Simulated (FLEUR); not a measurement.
# NbTe2 (P-3m1) in FLEUR: single point with PBEsol

Aim: the single point of NbTe2 with PBEsol.

Everything below comes from runs of FLEUR MaX-R8.1 (later development tree). Logs are shortened: lines on timing, memory, paths and dates and some standing lists are left out, and cuts for length are marked.

### 1 The structure

It takes space group P-3m1 (No. 164, trigonal). Conventional cell: a = 3.720 Å, b = 3.720 Å, c = 7.148 Å, α = 90.00°, β = 90.00°, γ = 120.00°. Te (site symmetry 3m) is surrounded by 3 Nb at 2.81 Å. Nb (site symmetry -3m) has 6 Te at 2.81 Å as nearest neighbours.

Measurements of this composition are mostly on another form, of space group No. 12.

### 2 Single point, PBEsol

File inp.xml:

```xml
<?xml version="1.0" encoding="UTF-8" standalone="no"?>
<fleurInput fleurInputVersion="0.39">
   <comment>
      NbTe2                                                                                               
   </comment>
   <calculationSetup>
      <cutoffs Kmax="4.34" Gmax="13.4" GmaxXC="13.4" numbands="0"/>
      <scfLoop itmax="60" minDistance="0.00001" maxIterBroyd="15" imix="Anderson" alpha="0.05" precondParam="0.0" spinf="2.0" sdNocoIR="T"/>
      <coreElectrons ctail="T" frcor="F" kcrel="0" coretail_lmax="0"/>
      <xcFunctional name="PBEs" relativisticCorrections="F"/>
      <magnetism jspins="1"/>
      <soc l_soc="F" theta="0.0" phi="0.0" spav="F"/>
      <expertModes spex="0" secvar="F"/>
      <geometryOptimization l_f="T" forcealpha="1.0" forcemix="BFGS" epsdisp="0.0005" epsforce="0.0002"/>
      <ldaU l_linMix="F" mixParam="0.05" spinf="1.0"/>
   </calculationSetup>
   <cell>
      <bzIntegration valenceElectrons="57.0" mode="hist" fermiSmearingEnergy="0.00183747">
         <kPointListSelection listName="default-1"/>
         <!-- k-points included here -->
         <xi:include xmlns:xi="http://www.w3.org/2001/XInclude" href="kpts.xml"> </xi:include>
      </bzIntegration>
      <!-- symmetry operations included here -->
      <xi:include xmlns:xi="http://www.w3.org/2001/XInclude" href="sym.xml"> </xi:include>
      <bulkLattice scale="1.0">
         <bravaisMatrix>
            <row-1>    7.0306581662890961     0.0000000000000000     0.0000000000000000</row-1>
            <row-2>   -3.5153290830500614     6.0887285772528630     0.0000000000000000</row-2>
            <row-3>    0.0000000000000000     0.0000000000000000    13.5082658909376594</row-3>
         </bravaisMatrix>
      </bulkLattice>
   </cell>
   <atomSpecies>
[... 18 lines left out ...]
         <mtSphere radius="2.51" gridPoints="857" logIncrement="0.015"/>
         <atomicCutoffs lmax="10" lnonsphr="10"/>
         <electronConfig flipSpins="F">
            <coreConfig>(1s1/2) (2s1/2) (2p1/2) (2p3/2) (3s1/2) (3p1/2) (3p3/2) (3d3/2) (3d5/2)</coreConfig>
            <valenceConfig>(4s1/2) (4p1/2) (4p3/2) (5s1/2) (4d3/2) (4d5/2)</valenceConfig>
            <stateOccupation state="(5s1/2)" spinUp="0.500000" spinDown="0.500000"/>
            <stateOccupation state="(4d3/2)" spinUp="0.800000" spinDown="0.800000"/>
            <stateOccupation state="(4d5/2)" spinUp="1.200000" spinDown="1.200000"/>
         </electronConfig>
         <energyParameters s="5" p="5" d="4" f="4"/>
         <lo type="SCLO" l="0" n="4" eDeriv="0"/>
         <lo type="SCLO" l="1" n="4" eDeriv="0"/>
         <lo type="SCLO" l="1" n="4" eDeriv="1"/>
         <lo type="SCLO" l="2" n="4" eDeriv="2"/>
         <lo type="SCLO" l="3" n="4" eDeriv="2"/>
      </species>
   </atomSpecies>
   <atomGroups>
      <atomGroup species="Tellurium (Te)">
         <relPos label="                   1">1.000/3.000 -1.000/3.000 .2543677700</relPos>
         <relPos label="                   2">-1.000/3.000 1.000/3.000 -.2543677700</relPos>
         <force calculate="T" relaxXYZ="TTT"/>
      </atomGroup>
      <atomGroup species="Niobium (Nb)">
         <relPos label="                   3">.0000000000 .0000000000 .0000000000</relPos>
         <force calculate="T" relaxXYZ="TTT"/>
      </atomGroup>
   </atomGroups>
   <output dos="F" band="F" slice="F">
      <checks vchk="F" cdinf="F"/>
      <bandDOS minEnergy="-.5*Htr" maxEnergy="0.5*Htr" sigma="0.015" storeEVData="T"/>
      <vacuumDOS vacdos="F" integ="F" star="F" nstars="0" locx1="0.0" locy1="0.0" locx2="0.0" locy2="0.0" nstm="0" tworkf="0.0"/>
      <unfoldingBand unfoldBand="F" supercellX="1" supercellY="1" supercellZ="1"/>
      <plotting iplot="0" polar="F">
         <plot TwoD="T" vec1="  1.0  0.0  0.0" vec2="  0.0  1.0  0.0" vec3="  0.0  0.0  1.0" zero="  0.0  0.0  0.0" file="plot"/>
      </plotting>
      <chargeDensitySlicing numkpt="0" minEigenval="0.0" maxEigenval="0.0" nnne="0" pallst="F"/>
      <specialOutput eonly="F"/>
      <moessbauerParams electricFieldGradient="T" isomerShift="T" coreHyperfine="T" valenceHyperfine="T"/>
      <magneticCircularDichroism mcd="F" energyLo="-10.0" energyUp="0.0"/>
   </output>
  <!-- We include the file relax.xml here to enable relaxations (see documentation) -->
  <xi:include xmlns:xi="http://www.w3.org/2001/XInclude" href="relax.xml"> <xi:fallback/> </xi:include>
</fleurInput>
```

File crystal.txt:

```
NbTe2
&input cartesian=F /
3.7204640793  0.0000000000  0.0000000000
-1.8602320396  3.2220164065  0.0000000000
0.0000000000  0.0000000000  7.1482664684
1.8897261246
1.0 1.0 1.0

3
52 0.3333333333  0.6666666667  0.2543677700
52 0.6666666667  0.3333333333  0.7456322300
41 0.0000000000  0.0000000000  0.0000000000

&kpt div1=8 div2=8 div3=4 gamma=T /
```

Potentials or basis: all-electron, FLAPW.

The run is started by

```sh
$ inpgen -f crystal.txt -profile fastHighL
$ # inp.xml edited to the form shown
$ fleur_MPI
```

What it wrote:

```text
Welcome to FLEUR        (www.flapw.de)
      MaX-Release 8.1          (www.max-centre.eu)

 ========== k-point set info ==========
 Selected k-point list: default-1
 k-point list type: mesh
 8 x 8 x 4
 Number of k points: 35

 ------------Calculation Setup---------------------------
 Number of MPI-tasks      :            1
 Number of PE/node        :            1
 Number of OMP-threads    :            1
 Most efficient MPI parallelization for:
           1           5           7          35
 Additional eigenvalue parallelization possible
 Number of basis functions:          933
 Approximate size of matrices (H+S) per k-point:         0.013 GB
 --------------------------------------------------------
 Iteration:     1   Distance:       9.06949031 me/bohr^3
 Iteration:     2   Distance:       7.87846536 me/bohr^3
 Iteration:     3   Distance:       4.42026059 me/bohr^3
 Iteration:     4   Distance:       5.36479394 me/bohr^3
 Iteration:     5   Distance:       2.28749136 me/bohr^3
 Iteration:     6   Distance:       0.84805523 me/bohr^3
 Iteration:     7   Distance:       1.16542074 me/bohr^3
 Iteration:     8   Distance:       0.22471679 me/bohr^3
 Iteration:     9   Distance:       0.15476363 me/bohr^3
 Iteration:    10   Distance:       0.04285143 me/bohr^3
 Iteration:    11   Distance:       0.02774646 me/bohr^3
 Iteration:    12   Distance:       0.00279953 me/bohr^3
 Iteration:    13   Distance:       0.00174977 me/bohr^3
 Iteration:    14   Distance:       0.00056547 me/bohr^3
 Iteration:    15   Distance:       0.00020045 me/bohr^3
 Iteration:    16   Distance:       0.00013356 me/bohr^3
 Iteration:    17   Distance:       0.00004947 me/bohr^3
 Iteration:    18   Distance:       0.00002124 me/bohr^3
 Iteration:    19   Distance:       0.00000647 me/bohr^3
 Reset of history

 ********************************************************************
 Run finished successfully
 Stop message:
   Structural relaxation: new displacements generated
 ********************************************************************
```

Wall time 5.9 min (1 thread of Arm Neoverse V1, shared host); peak memory 0.1 GiB.

Results:

| Item | Value |
| --- | --- |
| Free energy | -473650.7188 eV |
| Largest force | 0.131 eV/Å |
| Band gap on the k mesh | none (metal or under the smearing width) |
| Valence electrons inside the program's atomic spheres | Te 18.90; Nb 10.87 (radii Te 2.26, Nb 2.51 bohr) |

Forces in eV/Å, atoms in the order of the input:
```
Te   0.000  0.000 -0.131
Te   0.000  0.000  0.131
Nb   0.000  0.000  0.000
```

Core levels (eV from the Fermi level):
| atom | levels |
| --- | --- |
| 1 Te | 1s1/2 -31586.8, 2s1/2 -4838.6, 2p1/2 -4533.7, 2p3/2 -4259.4, 3s1/2 -958.9, 3p1/2 -833.5, 3p3/2 -782.4, 4s1/2 -159.1, 3d3/2 -561.0, 3d5/2 -550.3 |
| 2 Te | 1s1/2 -31586.8, 2s1/2 -4838.6, 2p1/2 -4533.7, 2p3/2 -4259.4, 3s1/2 -958.9, 3p1/2 -833.5, 3p3/2 -782.4, 4s1/2 -159.1, 3d3/2 -561.0, 3d5/2 -550.3 |
| 3 Nb | 1s1/2 -18785.0, 2s1/2 -2625.0, 2p1/2 -2409.2, 2p3/2 -2313.5, 3s1/2 -435.4, 3p1/2 -354.2, 3p3/2 -338.7, 3d3/2 -195.2, 3d5/2 -192.3 |

 Spin-orbit coupling is left out, which matters for the levels of Te.
